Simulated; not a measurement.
# How ZrS3 stores the work of compression

Level of theory: DFT r2SCAN, scalar-relativistic, plane waves, PAW. Run with 500 eV cutoff, 6×8×4 k-mesh, Gaussian smearing of 0.02 eV, no spin polarisation.

Reference structure (relaxed):

```
Zr S
1.0
     5.18506    0.00000   -0.00199
     0.00000    3.64972    0.00000
    -1.19323    0.00000    9.16983
Zr S
2 6
Direct
  0.28476 0.75000 0.65078
  0.71524 0.25000 0.34922
  0.87430 0.75000 0.17768
  0.12570 0.25000 0.82232
  0.23777 0.25000 0.44723
  0.76223 0.75000 0.55277
  0.52418 0.25000 0.82169
  0.47582 0.75000 0.17831
```

Cell and atoms were relaxed at each target pressure within the start's symmetry (P2_1/m), at zero temperature; other phases can be more stable under pressure. H = E + PV with P the target; E is the free energy at the smearing used, whose derivative the pressure is, per atom and counted from zero pressure.

```
P (GPa) V (Å³/atom) E − E0 (meV) H − H0 (meV)
      0       21.690           0.0           0.0
      1       20.987           2.0         133.0
      4       19.776          19.8         513.5
     12       18.002         103.9        1452.2
     25       16.303         294.8        2838.7
```

Task: Thermodynamics gives dH/dP = V along a relaxed path. Integrate V over P by the trapezoid rule and compare with the computed enthalpies.

Result: With 1 eV/Å³ = 160.22 GPa, each step adds the mean volume times ΔP / 160.22:
```json
{"P (GPa)": "1", "∫V dP (meV)": "133.2", "H − H0 (meV)": "133.0", "difference (meV)": "0.2"}
{"P (GPa)": "4", "∫V dP (meV)": "514.8", "H − H0 (meV)": "513.5", "difference (meV)": "1.3"}
{"P (GPa)": "12", "∫V dP (meV)": "1458.0", "H − H0 (meV)": "1452.2", "difference (meV)": "5.7"}
{"P (GPa)": "25", "∫V dP (meV)": "2849.7", "H − H0 (meV)": "2838.7", "difference (meV)": "11.0"}
```

V(P) curves upward, so the trapezoid rule runs high; integrating a smooth curve through the same points (P as a polynomial of degree 4 in ln V) puts that excess at about 11.1 meV at 25 GPa, against the 11.0 meV found.

Task: At 25 GPa, how much of the enthalpy change is stored energy and how much is the PV term?

Result: E rises by 295 meV/atom and PV is 25 × 16.303 / 160.22 = 2544 meV/atom, so PV makes 90 % of ΔH. So between rival structures at high pressure a small difference in volume can outweigh the difference in energy: 1 % of this volume is worth 25.4 meV/atom at this pressure.

Task: What bulk modulus do the lowest pressures give?

Result: From the pressures that the runs reached, 0.00 GPa (21.690 Å³) and 1.00 GPa (20.987 Å³), B = −ΔP/Δln V = 1.00 / 0.0330 = 30 GPa, a mean over that range.

Task: The gap is 1.491 eV at 0.00 GPa and 1.461 eV at 1.00 GPa. What pressure coefficient and volume deformation potential follow?

Result: dE_g/dP = -29.7 meV/GPa, and a_V = dE_g/d ln V = −B dE_g/dP = 0.90 eV. A gap that closes or barely moves under pressure is usual where the conduction edge lies away from the zone centre, has d character, or where the bands broaden faster than they shift. If the edges move to other points of the zone within the range, this is a mean of two slopes. Gaps are generalised Kohn–Sham gaps over the whole zone.

Run times: 9 of the runs behind this (inputs of 8 atoms) took 46 s to 2.5 min of wall time each (median 1.8 min), on 2 threads of Arm Neoverse V2 or Intel Xeon 6975P-C (Granite Rapids). For example: r2SCAN cell relaxation, 2.5 min. Launch command: `dft run input.yaml --threads 2 --pin off --max-ram 5120MiB --backend cpu --events-out ev --progress --plain --runs-dir out`. The hosts were shared, and the program was a development build.
